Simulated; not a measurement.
Level of theory: DFT, PBEsol, PAW with the program's default frozen-core files, scalar-relativistic.

Each compound is held at the geometry listed; prototypes and MP cells needn't be known phases (conventional cell, sites, settings):

CaCd: Pm-3m, a = 3.81 Å, b = 3.81 Å, c = 3.81 Å, α = 90.00°, β = 90.00°, γ = 90.00°; Ca 1a (0.000 0.000 0.000), Cd 1b (0.500 0.500 0.500); MP-relaxed cell mp-1073; 10×10×10 k mesh, smearing 0.05 eV, no spin
CdTe: Cmcm, a = 6.13 Å, b = 6.19 Å, c = 6.09 Å, α = 90.00°, β = 90.00°, γ = 90.00°; Cd 4c (0.500 0.223 0.750), Te 4c (0.500 0.734 0.750); MP-relaxed cell mp-1066480; 9×9×6 k mesh, smearing 0.05 eV, no spin
CdAg: Pm-3m, a = 3.33 Å, b = 3.33 Å, c = 3.33 Å, α = 90.00°, β = 90.00°, γ = 90.00°; Cd 1b (0.500 0.500 0.500), Ag 1a (0.000 0.000 0.000); COD 9008796, reported; 12×12×12 k mesh, smearing 0.05 eV, no spin
BaCd: Pm-3m, a = 4.25 Å, b = 4.25 Å, c = 4.25 Å, α = 90.00°, β = 90.00°, γ = 90.00°; Ba 1a (0.000 0.000 0.000), Cd 1b (0.500 0.500 0.500); MP-relaxed cell mp-527; 9×9×9 k mesh, smearing 0.08 eV, no spin

Semilocal functionals give too small gaps and can close them; gaps under 0.4 eV may also close off the mesh.

Spin–orbit coupling is left out, though it moves levels of the heavy atoms by tenths of an eV or more.

The table gives the Bader charge on Cd.

```
    compound   charge   gap
CaCd (Pm-3m)  -1.22 e  none
 CdTe (Cmcm)  +0.52 e  none
CdAg (Pm-3m)  +0.23 e  none
BaCd (Pm-3m)  -0.97 e  none
```

Cost: 4 timed runs behind this (inputs of 2 to 4 atoms) needed 10 to 37 s of wall time each, on one thread of Arm Neoverse V2 or Intel Xeon 6975P-C (Granite Rapids), where recorded. Launch command of the longest: `dft run input.yaml --threads 1 --pin off --max-ram 6144MiB --backend cpu --events-out ev --progress --plain --runs-dir out`. Some hosts were shared, so the times are rough. The program was a development build.
